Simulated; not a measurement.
MnPtF6: the lowest state among those tried

The cell (8 atoms) is MnPtF6 in the coordinates of a database entry, unrelaxed (space group R-3). Forces or pressure are large there, so the entry is far from the computed equilibrium and may be faulty or of a sample under other conditions, or the chosen U doesn't suit it. Source: COD entry 1536610; the sample's temperature and pressure aren't taken into account, and it need not be the stable phase.

```
F Pt Mn
1.0
     2.54500    1.46936    4.74333
    -2.54500    1.46936    4.74333
     0.00000   -2.93871    4.74333
F Pt Mn
6 1 1
Direct
  0.35100 0.76100 0.12800
  0.76100 0.12800 0.35100
  0.12800 0.35100 0.76100
  0.64900 0.23900 0.87200
  0.23900 0.87200 0.64900
  0.87200 0.64900 0.23900
  0.00000 0.00000 0.00000
  0.50000 0.50000 0.50000
```

Numbers behind element symbols give the atom's place in this list.

Theory: development build ahead of 0.2.0, DFT, PBE+U, PAW, plane waves, scalar-relativistic.

```
Hubbard term (Dudarev form) : U − J = 3.9 eV on Mn d, on Löwdin-orthonormalised all-electron atomic orbitals
Plane-wave cutoff           : 420 eV
k-point mesh                : 5×5×5 (Γ-centred)
Occupations                 : Gaussian smearing, 0.02 eV
```

The total moment includes the space between the atomic spheres.

A static U favours moments and orbital order; the result depends on U and need not be the measured state. With one magnetic atom in the cell its copies can only be parallel; orders in a larger cell may lie lower.

Orders that need a larger cell or non-collinear spins weren't tried.

Plain SCF: the run stops at the first self-consistent solution.

Which state comes out lowest among 12 converged runs with various starts and settings? Give the order, the site moments and the gap.

Spin-polarised, site moments Mn8 4.13 μB, total 5.00 μB per cell, a gap of 2.38 eV on the k-mesh.

By how much does the spin-unpolarised solution lie above it?

562 meV/atom (4.49 eV per cell); the unpolarised solution has no gap on the mesh and a pressure of 8.3 GPa against 15.1 GPa.

A run starts from: usual moment scaled by 0.1, plain SCF [Mn8 0.45 μB]. What does it converge to?

It converges in 32 iterations to a state 301 meV/atom above the lowest: spin-polarised, site moments Mn8 0.90 μB, total 1.00 μB per cell, a gap of 2.18 eV on the k-mesh.

Machine: 2 threads of Arm Neoverse V2, with other jobs on the host.

Estimate the wall time and peak memory of the run “whole orbital fillings typed, random choice 3 of orbitals (Mn8 5 up 0 down), symmetry off, plain SCF [spin density started apart from these, at Mn8 4.50 μB]” on this machine.

48 s, 0.78 GiB (12 iterations, 63 k-points after symmetry).
